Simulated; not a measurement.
The following input was run with an electronic-structure code.

```yaml
crystal:
  lattice:
    - [9.8410978621, 0.0, 0.0]
    - [0.0, 4.9205489311, 0.0]
    - [0.0, 0.0, 4.9205489311]
  atoms:
    - { symbol: Ca, position: [0.0, 0.0, 0.0] }
    - { symbol: Ca, position: [0.5, 0.0, 0.0] }
    - { symbol: Pb, position: [0.5, 0.5, 0.5] }
    - { symbol: Pb, position: [0.0, 0.5, 0.5] }
    - { symbol: Pb, position: [0.25, 0.0, 0.5] }
    - { symbol: Pb, position: [0.75, 0.0, 0.5] }
    - { symbol: Pb, position: [0.25, 0.5, 0.0] }
    - { symbol: Pb, position: [0.75, 0.5, 0.0] }
basis:
  ecutwfc: 500
kpoints:
  mp_grid: { grid: [4, 6, 6] }
hamiltonian:
  xc: r2scan
scf:
  occupations: { method: gaussian, width: 0.1 }
output:
  forces: true
  stress: true
  eigenvalues: true
```

Command:
```bash
dft run input.yaml --threads 2 --pin off --max-ram 5120MiB --backend cpu --events-out ev --progress --plain --runs-dir out
```

Method: DFT r2SCAN, scalar-relativistic, plane waves, PAW.

From the run's log, abridged (iterations and final results):

```
SCF iter   1: F=—  HF=-75171.515752 eV  |F-HF|=—  |Δ(HF+E_count)|=         —  Δρ=7.55e-3  dr2=1.94e-1  dr2_τ=1.75e-2  ethr=1.77e-3  ⟨swp⟩=11.9  Hψ=10141  notcnv=0  defer=4
SCF iter   2: F=—  HF=-75171.604588 eV  |F-HF|=—  |Δ(HF+E_count)|=   8.88e-2  Δρ=3.99e-3  dr2=8.28e-2  dr2_τ=6.68e-4  ethr=1.86e-4  ⟨swp⟩=2.4  Hψ=3091  notcnv=0  defer=152
SCF iter   3: F=—  HF=-75171.585810 eV  |F-HF|=—  |Δ(HF+E_count)|=   1.88e-2  Δρ=1.13e-3  dr2=9.63e-3  dr2_τ=2.67e-4  ethr=7.96e-5  ⟨swp⟩=2.3  Hψ=3389  notcnv=0  defer=152
SCF iter   4: F=—  HF=-75171.584809 eV  |F-HF|=—  |Δ(HF+E_count)|=   1.00e-3  Δρ=2.99e-4  dr2=4.46e-4  dr2_τ=1.04e-5  ethr=9.26e-6  ⟨swp⟩=2.1  Hψ=2140  notcnv=0  defer=152
SCF iter   5: F=—  HF=-75171.584889 eV  |F-HF|=—  |Δ(HF+E_count)|=   7.97e-5  Δρ=8.57e-5  dr2=1.70e-5  dr2_τ=7.82e-7  ethr=4.29e-7  ⟨swp⟩=2.1  Hψ=3249  notcnv=0  defer=152
SCF iter   6: F=—  HF=-75171.585025 eV  |F-HF|=—  |Δ(HF+E_count)|=   1.36e-4  Δρ=2.52e-5  dr2=1.29e-6  dr2_τ=9.65e-8  ethr=1.64e-8  ⟨swp⟩=2.0  Hψ=2494  notcnv=0  defer=152
SCF iter   7: F=—  HF=-75171.585026 eV  |F-HF|=—  |Δ(HF+E_count)|=   1.37e-6  Δρ=7.90e-6  dr2=2.52e-7  dr2_τ=4.49e-9  ethr=1.24e-9  ⟨swp⟩=3.0  Hψ=3330  notcnv=0  defer=152
SCF iter   8: F=-75171.585027 eV  HF=-75171.585027 eV  |F-HF|=9.24e-9  |Δ(HF+E_count)|=   2.01e-7  Δρ=2.10e-6  dr2=2.32e-8  dr2_τ=2.30e-10  ethr=9.62e-11  ⟨swp⟩=13.9  Hψ=9706  notcnv=0
SCF 1 converged in 8 iterations: F = -75171.585027 eV  dr2 = 2.32e-8
SCF converged after 8 iterations
Free energy (F): -75171.585027 eV
Harris-Foulkes:  -75171.585027 eV  (|F-HF|=9.24e-9)
Internal energy: -75171.565511 eV  (E = F + TS)
E sigma→0 (E₀):  -75171.575269 eV
Entropy (-TS):   -0.019516 eV (-2.439 meV/atom)
Fermi energy:    10.261269 eV
--- Per-component energies (eV) ---
  E_band       = -576.454334
  E_kinetic    = 2292.035281
  E_local      = -7648.988499  (includes V_loc(G=0)·N_el)
  E_nonlocal   = 2228.146712
  E_hartree    = 2959.986382
  E_xc         = -1519.727948
  E_vxc        = -1257.164245  (∫ρ·V_xc dr)
  E_paw        = -64339.105827  (= ΣΔE_a)
  E_vpaw       = -2199.023488  (= ΣTr[D̂ρ^β])
  E_aug_tail   = 0.000110  (compensation charges beyond the density's cutoff)
  E_vtau       = 88.570505  (kinetic-family band-sum trace: ∫τ·v_τ [+ j·A + Jᵃ·Aᵃ] dr)
  E_ewald      = -9149.263406
  E_core_change = 5.351684  (= ΣΔE_core)
  E_smearing   = -0.019516  (= −TS)
--- Forces (eV/Å), atoms counted from 1 ---
  atom   1  Ca     0.00000000     0.00000000     0.00000000
  atom   2  Ca     0.00000000     0.00000000     0.00000000
  atom   3  Pb     0.00000000     0.00000000     0.00000000
  atom   4  Pb     0.00000000     0.00000000     0.00000000
  atom   5  Pb     0.00000000     0.00000000     0.00000000
  atom   6  Pb     0.00000000     0.00000000     0.00000000
  atom   7  Pb     0.00000000     0.00000000     0.00000000
  atom   8  Pb     0.00000000     0.00000000     0.00000000
--- Stress (GPa, compression-positive) ---
       -0.251167       0.000000       0.000000
        0.000000       0.003414       0.000000
        0.000000       0.000000       0.003414
  P = ⅓ Tr σ = -0.0814 GPa (-0.814 kbar)
--- Band table (eV; the first three rows and the last of 30) ---
  k-point 0: bands = ["-33.2133", "-33.2131", "-13.3620", "-13.3531", "-13.3531", "-13.3517", "-13.3517", "-13.3499", "-7.4745", "-7.4745", "-7.4712", "-7.4530", "-7.4512", "-7.3529", "-7.3098", "-7.3097", "-7.2897", "-7.2844", "-7.2844", "-7.2473", "-7.2399", "-7.2399", "-7.2256", "-7.2090", "-7.2090", "-7.2086", "-7.2055", "-7.1825", "-7.1825", "-7.1611", "-7.1574", "-7.1569", "-7.1081", "-7.0242", "-7.0075", "-7.0075", "-7.0044", "-7.0043", "-1.3576", "-0.1974", "0.8410", "3.3485", "3.3487", "3.5722", "7.5133", "7.5150", "7.5150", "8.3630", "8.3630", "9.5559", "9.8052", "10.2929", "10.2929", "11.4427", "12.4262", "12.4303", "12.4303", "12.5452", "13.0372", "13.0388", "13.1740", "13.1790", ...
  k-point 1: bands = ["-33.2132", "-33.2130", "-13.3613", "-13.3551", "-13.3547", "-13.3534", "-13.3520", "-13.3503", "-7.4698", "-7.4466", "-7.4433", "-7.4342", "-7.4263", "-7.3465", "-7.3092", "-7.3058", "-7.2940", "-7.2919", "-7.2832", "-7.2403", "-7.2398", "-7.2318", "-7.2305", "-7.2181", "-7.2137", "-7.2083", "-7.2048", "-7.1774", "-7.1721", "-7.1705", "-7.1569", "-7.1564", "-7.1053", "-7.0401", "-7.0392", "-7.0370", "-7.0342", "-7.0075", "-1.1832", "-0.0329", "0.9592", "2.7356", "3.1468", "3.4002", "7.6727", "7.6740", "8.0763", "8.1075", "8.5329", "8.5790", "9.8477", "10.1513", "11.0909", "11.5710", "11.6368", "11.6388", "11.9330", "12.9211", "12.9584", "13.1882", "13.1944", "13.5921", ...
  k-point 2: bands = ["-33.2131", "-33.2129", "-13.3607", "-13.3599", "-13.3590", "-13.3540", "-13.3528", "-13.3510", "-7.4599", "-7.3877", "-7.3697", "-7.3665", "-7.3601", "-7.3463", "-7.3418", "-7.2966", "-7.2828", "-7.2800", "-7.2467", "-7.2395", "-7.2393", "-7.2336", "-7.2277", "-7.2237", "-7.2142", "-7.2126", "-7.2096", "-7.2058", "-7.1930", "-7.1689", "-7.1567", "-7.1236", "-7.1228", "-7.1206", "-7.1103", "-7.1048", "-7.0782", "-7.0075", "-0.6881", "0.4495", "1.2290", "1.5934", "2.2203", "3.5118", "6.7498", "8.0740", "8.0741", "8.9629", "9.1097", "9.1902", "9.9168", "9.9682", "10.2866", "10.7403", "10.7441", "11.1070", "11.6974", "12.2479", "13.0511", "13.2262", "13.6032", "13.6616", " ...
  k-point 29: bands = ["-33.2128", "-33.2128", "-13.3594", "-13.3594", "-13.3594", "-13.3594", "-13.3543", "-13.3543", "-7.3576", "-7.3576", "-7.3576", "-7.3576", "-7.3505", "-7.3505", "-7.3283", "-7.3283", "-7.3097", "-7.3097", "-7.3097", "-7.3097", "-7.2886", "-7.2886", "-7.2156", "-7.2156", "-7.1975", "-7.1975", "-7.1975", "-7.1975", "-7.1893", "-7.1893", "-7.1681", "-7.1681", "-7.0756", "-7.0756", "-7.0645", "-7.0645", "-7.0645", "-7.0645", "1.3739", "1.3739", "1.5546", "1.5546", "1.5546", "1.5546", "6.5184", "6.5184", "7.1158", "7.1158", "7.8238", "7.8238", "7.8238", "7.8238", "12.8343", "12.8343", "12.9653", "12.9653", "12.9653", "12.9653", "13.5785", "13.5785", "13.6913", "13.6913", " ...
```

The run converged.

It took 19 s on 2 threads of INTEL(R) XEON(R) PLATINUM 8581C CPU @ 2.10GHz (Emerald Rapids) (shared host), peak memory 1.2 GiB.

Spin–orbit coupling is left out, which can shift energies with elements as heavy as these.